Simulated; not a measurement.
**SnAs: convergence with k mesh**

SnAs:

```xyz
2
Lattice="0.0000 2.8405 2.8405 2.8405 0.0000 2.8405 2.8405 2.8405 0.0000" Properties=species:S:1:pos:R:3 pbc="T T T"
Sn    0.0000    0.0000    0.0000
As    2.8405    2.8405    2.8405
```

| Quantity | Value |
| --- | --- |
| Program | unnamed code |
| Task | convergence study |
| Functional | PBE |
| Potentials or basis | built-in PAW earlier set |
| Cutoff | 770 eV |
| Density cutoff | 3080 eV |
| k mesh | 3 × 3 × 3 |
| Occupations | fermi-dirac, width 0.05 eV |
| Spin | no spin polarisation |

These are the settings of the first run; the series varies k mesh, with any setting tied to it.

Hardware: 2 threads of AMD EPYC 9R14 (Zen 4) (shared host).

Question: The values tried are 3 × 3 × 3, 4 × 4 × 4, 5 × 5 × 5, 6 × 6 × 6, 7 × 7 × 7, 9 × 9 × 9, 11 × 11 × 11, 13 × 13 × 13, loosest first. From which on does the pressure stay within 0.1 GPa of the tightest run that finished?

Answer: From 11 × 11 × 11 on.

| k mesh | energy less the tightest run, at zero smearing (meV/atom) | pressure (GPa) | SCF cycles | CPU time (s) | peak memory (GiB) |
| --- | --- | --- | --- | --- | --- |
| 3 × 3 × 3 | 119.95 | 6.78 | 7 | 1.1 | 0.4 |
| 4 × 4 × 4 | -9.03 | 4.31 | 7 | 1.1 | 0.4 |
| 5 × 5 × 5 | 22.02 | 4.41 | 7 | 1.3 | 0.43 |
| 6 × 6 × 6 | 23.14 | 4.54 | 7 | 1.5 | 0.43 |
| 7 × 7 × 7 | 22.98 | 4.80 | 7 | 1.8 | 0.46 |
| 9 × 9 × 9 | 15.12 | 4.87 | 7 | 3 | 0.49 |
| 11 × 11 × 11 | 0.47 | 4.76 | 7 | 4.5 | 0.51 |
| 13 × 13 × 13 | 0.00 | 4.74 | 7 | 5.7 | 0.53 |

Against the tightest run, the energy stays within 1 meV/atom from 11 × 11 × 11 on. Meshes of other sizes hit other points, so gaps and Fermi surfaces needn't settle smoothly. The tightest run that finished is the yardstick and may itself not be fully converged.
